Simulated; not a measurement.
BiO: the effect of functional

The system is BiO.

```
Bi O
1.0
     1.95907    1.13107    3.05859
    -1.95907    1.13107    3.05859
     0.00000   -2.26214    3.05859
Bi O
1 1
Direct
  0.00727 0.00727 0.00727
  0.26773 0.26773 0.26773
```

The cell comes from a database or a generator and needn't be the stable form of this composition.

The cell isn't the ideal one: volume scaled by 0.94.

Alike in all runs:

* Program: an electronic-structure code
* Task: single point
* Potentials or basis: all-electron LAPW, scalar-relativistic
* Cutoff: 309 eV (chosen from the basis error)
* Basis error allowed: 0.001 eV/atom
* k mesh: 8 × 8 × 8
* Occupations: fermi-dirac, width 0.05 eV
* Spin: no spin polarisation

Task: One run gave: pressure 0.0 GPa; largest force 0.02 eV/Å. Which functional did it use?
A. r2SCAN
B. LDA
C. PBEsol

Result: B.

```tsv
functional	pressure (GPa)	largest force (eV/Å)
LDA	0.0	0.02
PBEsol	2.4	0.01
r2SCAN	3.6	0.05
```

Caveats: an odd number of electrons without spin polarisation forces a metal; a magnetic or distorted state may lie lower.

Runs at the PBE level aren't shown here.

Wall-clock times with 2 atoms in the input: LDA single point, 72 s; PBEsol single point, 80 s; r2SCAN single point, 91 s. They ran on one thread of Arm Neoverse N1. Each time covers all that its run computed. The hosts were shared, and the program was a development build.
